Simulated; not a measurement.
A (100) slab of TaF₃ (Pm-3m (No. 221)), 6 planes, outer planes TaF2 (top) and F (bottom), with 12 atoms (Ta3F9) in a surface cell of A = 16.610 Å², as cut from the bulk:

```
CELL_PARAMETERS angstrom
4.07551 0.00000 0.00000
0.00000 4.07551 0.00000
0.00000 0.00000 25.18878
ATOMIC_POSITIONS crystal
F 0.00000 0.00000 0.29775
Ta 0.00000 0.00000 0.37865
F 0.50000 0.00000 0.37865
F 0.00000 0.50000 0.37865
F 0.00000 0.00000 0.45955
Ta 0.00000 0.00000 0.54045
F 0.50000 0.00000 0.54045
F 0.00000 0.50000 0.54045
F 0.00000 0.00000 0.62135
Ta 0.00000 0.00000 0.70225
F 0.50000 0.00000 0.70225
F 0.00000 0.50000 0.70225
```

Computed with an electronic-structure code, DFT PBEsol, scalar-relativistic, plane waves, PAW. Settings: cutoff 420 eV, Γ-centred mesh 9×9×1 on the computed 12-atom cell, Gaussian smearing of 0.10 eV; no spin polarisation. A dipole correction removes the field between periodic images along c.

Against the same 12 atoms in the bulk, the slab as cut lies 1.603 eV higher and the relaxed slab 1.223 eV higher.

Problem. Work out the surface energy before and after relaxation.

Solution. The slab has two faces, so γ = (E_slab − N·E_bulk)/(2A), the mean of both. As cut: 1.603/(2 × 16.610) = 0.0483 eV/Å², and 1 eV/Å² = 16.02 J/m², so γ = 0.77 J/m². Relaxed: 1.223/(2 × 16.610) = 0.0368 eV/Å² = 0.59 J/m². Relaxation recovers 24 % of the cost of cutting.

Problem. What is the ideal work of this cut, per area?

Solution. Griffith's ideal work is 2γ: 1.55 J/m² if the new faces stay rigid, 1.18 J/m² if they relax. One thickness was run, 6 planes, so γ can still shift with it.

Wall-clock times, where recorded: PBEsol single point (2 runs, 4 to 12 atoms), 1.8 to 23 s each on one thread (processor not recorded); PBEsol cell relaxation (4 atoms), 18 s on one thread of Arm Neoverse V1; PBEsol relaxation (12 atoms), 1.8 min on one thread (processor not recorded). Each time covers all that its run computed. Some hosts were shared, and the program was a development build.
